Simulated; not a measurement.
Runs of the program on TaP. Symmetry: I4_1md, No. 109, tetragonal system. The conventional cell has a = 3.325 Å, b = 3.325 Å, c = 11.401 Å, α = 90.00°, β = 90.00°, γ = 90.00°. Ta (site symmetry 2mm) is surrounded by 6 P at 2.53 to 2.54 Å. P (site symmetry 2mm) has 6 Ta at 2.53 to 2.54 Å as nearest neighbours. The cell is a database's computed one.

```tsv
task	level	spin	cell	k mesh	points for each segment of the path	gap on the mesh (eV)	pressure (GPa)	largest force (eV/Å)
relaxation of cell and atoms	PBEsol	off	relaxed	11 × 11 × 11	-	none	0.0	-
band structure	RPBE	off	as given	11 × 11 × 11	14	none	4.6	0.01
band structure	PBEsol	off	as given	11 × 11 × 11	14	none	(a)	0.01
band structure	LDA	SOC, no magnetisation	as given	8 × 8 × 8	14	none	-8.0	0.02
band structure	PBEsol	SOC, no magnetisation	as given	8 × 8 × 8	14	none	-4.3	0.02
```

Alike in all rows: potentials or basis built-in PAW; cutoff (eV) 420; smearing fermi-dirac 0.05 eV.

Q: Fill in the values left out.

A: (a) -4.2.

Caveats: the PAW data sets come from PBE, with cores solved anew for the run's functional, which leaves a small shift of forces and pressure; spin-orbit coupling is left out, which moves the levels of the heavy elements (some runs); the plane-wave basis is chosen anew once the cell has moved, so the energies of steps on either side of that aren't comparable (some runs).

A k mesh can miss the band edges, and rows without SOC leave out spin-orbit coupling on Ta.

A gap of «none» marks a metal or a gap under the smearing width.

Runs at the PBE level aren't shown here.

Wall-clock times with 4 atoms in the input: RPBE band structure, 35 s; PBEsol band structure, 36 s; PBEsol cell relaxation, 81 s; LDA band structure with spin-orbit coupling, 2.1 min; PBEsol band structure with spin-orbit coupling, 2.1 min. They ran on one thread of Intel Xeon at 2.3 GHz. This isn't a like-for-like benchmark. The hosts were shared, and the program was a development build.
